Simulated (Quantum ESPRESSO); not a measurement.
MgO in Quantum ESPRESSO: the effect of exact exchange

The system is MgO.

```xyz
2
Lattice="0.0000 2.0970 2.0970 2.0970 0.0000 2.0970 2.0970 2.0970 0.0000" Properties=species:S:1:pos:R:3 pbc="T T T"
Mg    0.0000    0.0000    0.0000
O     2.0970    2.0970    2.0970
```

The cell is a database's computed one.

Alike in all runs:

| Item | Value |
| --- | --- |
| Program | Quantum ESPRESSO 7.5 |
| Task | single point |
| Functional | PBE0 |
| Potentials or basis | SG15 PBE 1.2 |
| Cutoff | 1197 eV |
| Density cutoff | 4789 eV |
| k mesh | 4 × 4 × 4 |
| Occupations | fixed |
| Spin | no spin polarisation |

| exact exchange | gap on the mesh (eV) |
| --- | --- |
| 0.05 | 5.37 |
| 0.1 | 5.85 |
| 0.15 | 6.34 |
| 0.25 | 7.34 |
| 0.35 | ? |
| 0.5 | 9.89 |

What does the run with exact exchange 0.35 give?

gap on the mesh 8.35 eV.

Worked out: A straight line through the other rows of the gap on the mesh, of slope 10.1 eV per unit of exact exchange, gives 8.37 eV, against the run's 8.35.

Caveats: all runs use coarse meshes.

Runs at the PBE level aren't shown here.

Cost: 6 timed runs behind this (PBE0 single point; inputs of 2 atoms) took 45 to 89 s of wall time each (median 74 s), on 2 MPI ranks of Arm Neoverse V1. Launch command: `OMP_NUM_THREADS=1 mpirun -n 2 pw.x -nk 2 -in pw.in > pw.out`. The hosts were shared with other jobs, which can slow a run.
